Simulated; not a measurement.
# Notes on HBr

```yaml
crystal:
  lattice:
    - [-2.75857, 0.00000, 3.10339]
    - [0.00000, -5.69361, 0.00000]
    - [2.75857, 0.00000, 3.10339]
  atoms:
    - { symbol: H, position: [0.92500, 0.82100, 0.07500] }
    - { symbol: H, position: [0.07500, 0.32100, 0.92500] }
    - { symbol: Br, position: [0.75000, 0.00000, 0.25000] }
    - { symbol: Br, position: [0.25000, 0.50000, 0.75000] }
```

Method: PBE, no spin polarisation; PAW, plane waves to 420 eV, 6×5×6 Γ-centred mesh, fermi-dirac occupations (width 0.1 eV), atoms fixed.

Task: Where is the largest force?

Result: The largest is on H1 (and as large on other atoms): 1.13 eV/Å, components (-0.78, 0.81, 0.00). It makes 179° with the line to a nearest neighbour, Br3 at 1.40 Å, pointing away from it.

Task: How is the charge shared?

Result: Bader charges in e: H +0.15, Br -0.15. In the mean H gives up most and Br takes most.

Task: What is the band gap?

Result: The gap is 4.69 eV, direct at the points sampled.

Task: Is the cell too large or too small?

Result: The pressure is 2.2 GPa (compression positive), so with the atoms held at these fractions the cell would first expand; the forces are large, so a full relaxation may end otherwise. The principal stresses 0.8, 2.9, 3.0 GPa differ, so its shape would change too.

Origin: a database entry at a rescaled volume.

The run behind this (4 atoms in its input) needed 55 s on one thread (processor not recorded). The program was a development build.
